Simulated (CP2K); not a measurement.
# Ni under changes of volume

One of the cells (10.492 Å³/atom); the others are scaled copies at fixed shape and fractional positions:

```
Ni
1.0
     2.45730    0.00000    0.00000
     1.22865    2.12808    0.00000
     1.22865    0.70936    2.00638
Ni
1
Direct
  0.00000 0.00000 0.00000
```

```yaml
Program: CP2K 2026.2
Functional: LDA
Potentials_or_basis: GTH_POTENTIALS Ni GTH-PADE-q18; TZVP-MOLOPT-SR-GTH basis
Density_cutoff: 8163 eV
k_mesh: 13 × 13 × 13
Occupations: fermi-dirac, width 0.1 eV
Spin: collinear spin, ferromagnetic start
Starting_moments: "[1.0] μB"
```

```tsv
volume (Å³/atom)	energy over the lowest point (meV/atom)	pressure (GPa)	moment (μB per cell)
9.862	0.50	3.7	0.62
10.072	0.00	-2.0	0.63
10.282	?	?	?
10.492	19.35	-11.5	0.63
10.702	37.64	-15.5	0.63
10.912	60.82	-19.0	0.64
11.122	88.30	-22.0	0.64
```

Question: What does the run at 10.282 Å³/atom give?

Answer: Energy over the lowest point 6.54 meV/atom; pressure -7.0 GPa; moment 0.63 μB per cell.

Worked out: A Birch-Murnaghan fit of order 3 (a polynomial in V^(-2/3)) to the other rows has its minimum at 9.98 Å³/atom with B0 = V·E''(V) = 269 GPa and B' = 4.8. It gives 6.56 meV/atom at 10.282 Å³/atom, against the run's 6.54, and -dE/dV = -7.5 GPa, against -7.0. A straight line through the other rows of the moment, of slope 0.0139 μB per Å³/atom, gives 0.63 μB, against the run's 0.63.

Energies are extrapolated to zero smearing.

Caveats: the basis of atomic orbitals isn't converged, which shifts pressures, moduli and gaps.

Cost: 7 timed runs behind this (LDA single point) took 3.4 to 6.2 min of wall time each (median 4.2 min), on one thread of Intel Xeon Platinum 8375C (Ice Lake). Launch command: `OMP_NUM_THREADS=1 cp2k.psmp -i ni_eos.inp -o ni_eos.out`. The hosts were shared with other jobs.
